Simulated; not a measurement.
A first try at a comparison of functionals at one structure of N, space group P2_13, using the DFT code, driven from Python.

Script `run_xc.py`:
```python
# -*- coding: utf-8 -*-
"""One structure of N under several functionals."""

from dataclasses import dataclass
import warnings

import dft as az
import pandas as pd


@dataclass
class Options:
    kgrid: tuple[int, ...] = (4, 4, 4)
    filling: str = "Fixed"
    scf_tol: float = 1e-09


cfg = Options()

warnings.simplefilter("ignore", az.DeckWarning)

crystal = (
    az.Lattice.cubic(5.60540879)
    .space_group(198)
    .atom("N", [0.47679036, 0.97679036, 0.52320964])
)

calculation = (
    crystal.calculation()
    .pseudopotentials("paw")
    .kpoints(*cfg.kgrid, center="gamma")
    .occupations(cfg.filling)
    .scf(tolerance=cfg.scf_tol)
    .band_table()
)

rows = []
for value in ["pbesol", "blyp", "r2scan"]:
    summary = calculation.functional(value).run(threads=1).report
    rows.append((value, summary["free_energy_ev"] / len(summary["lattice"]["sites"]), summary["n_iterations"], summary["gap_by_band_count_ev"], summary["n_kpoints"]))

table = pd.DataFrame(rows, columns=["functional", "F/atom (eV)", "iterations", "gap by band count (eV)", "k-points"])
print(table.round(5).to_string(index=False))
```

```console
$ python run_xc.py
RunWarning: iter 1: σ=0 fill of 10 bands saw a band overlap (occupied -4.5856 eV > unoccupied -4.7598 eV) — on an unconverged iterate often a transient of an unconverged empty band; one that stands at the close is told there (band_overlap_at_count); if the [...]
RunWarning: a fill by count may have filled part of one level: at k-index 10 the highest filled band, -4.746958 eV, and the lowest empty band, -4.746958 eV, stand 3.553e-15 eV apart, within the solve's uncertainty, 3.162e-5 eV. If they are one level, whatever [...]
RunWarning: the bands overlap at the fill by count (10 filled at each k-point of a channel): the highest filled level, -4.746958 eV at k-index 10, stands 0.1796 eV over the lowest empty one, -4.926569 eV at k-index 6, so that a fill of the lowest levels lies [...]
functional  F/atom (eV)  iterations  gap by band count (eV)  k-points
    pbesol   -370.47801           9                -0.17961        11
      blyp   -377.94495           9                -0.17593        11
    r2scan   -376.37118           9                -0.17783        11
```
(Warnings from the package without file and line, shortened, repeats left out.)

No error stopped it. What is wrong with the input all the same?

The fault: fixed occupations, though the bands overlap at this level of theory. The correction:

```diff
--- before
+++ after
@@ -13,3 +13,4 @@
     kgrid: tuple[int, ...] = (4, 4, 4)
-    filling: str = "Fixed"
+    filling: str = "fermi_dirac"
+    width_ev: float = 0.1
     scf_tol: float = 1e-09
@@ -31,5 +32,4 @@
     .kpoints(*cfg.kgrid, center="gamma")
-    .occupations(cfg.filling)
+    .occupations(cfg.filling, width=cfg.width_ev)
     .scf(tolerance=cfg.scf_tol)
-    .band_table()
 )
@@ -39,5 +39,5 @@
     summary = calculation.functional(value).run(threads=1).report
-    rows.append((value, summary["free_energy_ev"] / len(summary["lattice"]["sites"]), summary["n_iterations"], summary["gap_by_band_count_ev"], summary["n_kpoints"]))
+    rows.append((value, summary["free_energy_ev"] / len(summary["lattice"]["sites"]), summary["n_iterations"], summary["n_kpoints"]))
 
-table = pd.DataFrame(rows, columns=["functional", "F/atom (eV)", "iterations", "gap by band count (eV)", "k-points"])
+table = pd.DataFrame(rows, columns=["functional", "F/atom (eV)", "iterations", "k-points"])
 print(table.round(5).to_string(index=False))
```

With that change:

```console
$ python run_xc.py
functional  F/atom (eV)  iterations  k-points
    pbesol   -370.60422           8        11
      blyp   -378.07286           8        11
    r2scan   -376.49527           8        11
```

Caveats:
- BLYP can be off by several per cent in the lattices of metals, and by several GPa in the pressure at a fixed cell.
- The mesh is modest for a metal, so energies can be off by several to tens of meV an atom and pressures by half a GPa or more; differences at equal mesh fare better.
- No spin polarisation was allowed.
- This isn't the structure that N takes at ambient conditions.
- Total energies of different functionals can't be compared; pressures, moments and gaps at this one structure can.
- The whole script took 28 s on 1 thread of Arm Neoverse N1, on a shared host, peak memory 0.69 GiB.
